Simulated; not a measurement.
# ReSe2 under changes of volume

One of the cells (20.683 Å³/atom); the others are scaled copies at fixed shape and fractional positions:

```
Re Se
1.0
     6.60650    0.00000    0.00000
    -3.25054    5.88107    0.00000
    -1.73319   -1.20207    6.38798
Re Se
4 8
Cartesian
  -1.4743 3.4930 3.2304
  3.0970 1.1860 3.1576
  1.4531 3.4964 3.2342
  0.1697 1.1826 3.1537
  -3.2875 4.8131 1.8595
  4.9103 -0.1341 4.5284
  -3.3100 2.8169 4.9698
  4.9327 1.8621 1.4181
  -0.0416 2.8296 4.9647
  1.6643 1.8494 1.4232
  0.0158 4.8131 1.8595
  1.6070 -0.1341 4.5284
```

| Item | Value |
| --- | --- |
| Program | unnamed code |
| Functional | BPBE |
| Potentials or basis | built-in PAW |
| Cutoff | 420 eV (not typed: the program's choice for these potentials) |
| k mesh | 5 × 5 × 4 |
| Occupations | fermi-dirac, width 0.05 eV |
| Spin | no spin polarisation |

| volume (Å³/atom) | energy over the lowest point (meV/atom) | pressure (GPa) | gap on the mesh (eV) | largest force (eV/Å) |
| --- | --- | --- | --- | --- |
| 19.442 | 120.76 | 18.6 | 0.75 | 4.684 |
| 19.856 | 78.19 | 14.4 | 0.74 | 4.049 |
| 20.269 | ? | ? | ? | ? |
| 20.683 | 22.79 | 7.3 | 0.72 | 2.932 |
| 21.096 | 7.99 | 4.2 | 0.71 | 2.447 |
| 21.510 | 0.64 | 1.5 | 0.70 | 2.011 |
| 21.924 | 0.00 | -1.0 | 0.69 | 1.638 |

What does the run at 20.269 Å³/atom give?

Energy over the lowest point 45.88 meV/atom; pressure 10.7 GPa; gap on the mesh 0.73 eV; largest force 3.466 eV/Å.

Worked out: A Birch-Murnaghan fit of order 3 (a polynomial in V^(-2/3)) to the other rows has its minimum at 21.76 Å³/atom with B0 = V·E''(V) = 129 GPa and B' = 4.4 at fixed shape and positions, which overstates the stiffness. It gives 45.92 meV/atom at 20.269 Å³/atom, against the run's 45.88, and -dE/dV = 10.7 GPa, against 10.7. A straight line through the other rows of the gap, of slope -0.499 eV per unit of ln V, gives 0.73 eV, against the run's 0.73.

Energies are extrapolated to zero smearing.

Caveats: odd divisions of the mesh miss points on the zone boundary, where band edges often lie, so the gap on the mesh can be too wide; spin-orbit coupling is left out, which moves the levels of the heavy elements; the PAW data sets come from PBE, with cores solved anew for the run's functional, which leaves a small shift of forces and pressure; forces of over 1 eV/Å show positions far from the minimum, so gaps and moduli don't describe the material at rest.

A mesh can miss the band edges.

Cost: 7 timed runs behind this (BPBE single point; inputs of 12 atoms) needed 46 to 75 s of wall time each (median 48 s), on 2 threads of Arm Neoverse V1. Launch command: `dft run input.yaml --threads 2 --pin off --max-ram 5120MiB --backend cpu --events-out ev --progress --plain --runs-dir out`. The hosts were shared, and the program was a development build.
